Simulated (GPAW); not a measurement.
Write an ASE script for GPAW 26.7.0 that does the following.

```
Task                : relaxation of the atoms
Functional          : PBE
Potentials or basis : GPAW PAW data sets (gpaw-data 1.2.1)
Cutoff              : 600 eV
Basis               : pw
k mesh              : 8 × 8 × 8
Occupations         : fermi-dirac, width 0.05 eV
Spin                : no spin polarisation
Maxiter             : 150
Optimizer           : BFGS
Fmax                : 0.02 eV/Å
Max steps           : 60
Convergence         : density=1e-05 forces=0.0001
```

The system is GaP.

```
Ga P
1.0
     0.00000    2.72525    2.72525
     2.61624    0.00000    2.72525
     2.61624    2.72525    0.00000
Ga P
1 1
Direct
  0.00000 0.00000 0.00000
  0.75000 0.75000 0.75000
```

The cell isn't the ideal one: strain = -0.04.

One way to write it, as run:

run.py

```python
from ase import Atoms
from ase.io import write
from ase.optimize import BFGS
from gpaw import GPAW, PW

atoms = Atoms(['Ga', 'P'],
              cell=[[0.0, 2.72525, 2.72525],
                    [2.61624, 0.0, 2.72525],
                    [2.61624, 2.72525, 0.0]],
              scaled_positions=[[0.0, 0.0, 0.0],
                                [0.75, 0.75, 0.75]],
              pbc=True)

calc = GPAW(mode=PW(600),
            xc='PBE',
            kpts={'size': (8, 8, 8), 'gamma': True},
            occupations={'name': 'fermi-dirac', 'width': 0.05},
            nbands=11,
            convergence={'density': 1e-05, 'forces': 0.0001},
            maxiter=150,
            txt='gpaw.txt')
atoms.calc = calc
opt = BFGS(atoms, trajectory='relax.traj', logfile='-')
done = opt.run(fmax=0.02, steps=60)
calc.write('gs.gpw')
write('result.traj', atoms)
print('Converged:', done)
print('Cell:', atoms.cell.cellpar().round(4))
print('Volume:', round(atoms.get_volume(), 4))
print(atoms.get_scaled_positions().round(5))
```

Potentials or basis: GPAW PAW data sets (gpaw-data 1.2.1), pw.

Command:

```bash
$ OMP_NUM_THREADS=1 python run.py
```

Results of the run:

```
Band gap on the k mesh : 1.21 eV, indirect (least direct gap 2.08 eV)
```

Caveat: the density grid can change from cell to cell, which puts small steps into energies and stress; the relaxation stopped at its first step, so nothing moved; the real-space grid changes only in steps as the cell moves.

It took 14 s on 1 thread of Arm Neoverse V2 (shared host), peak memory 0.16 GiB.
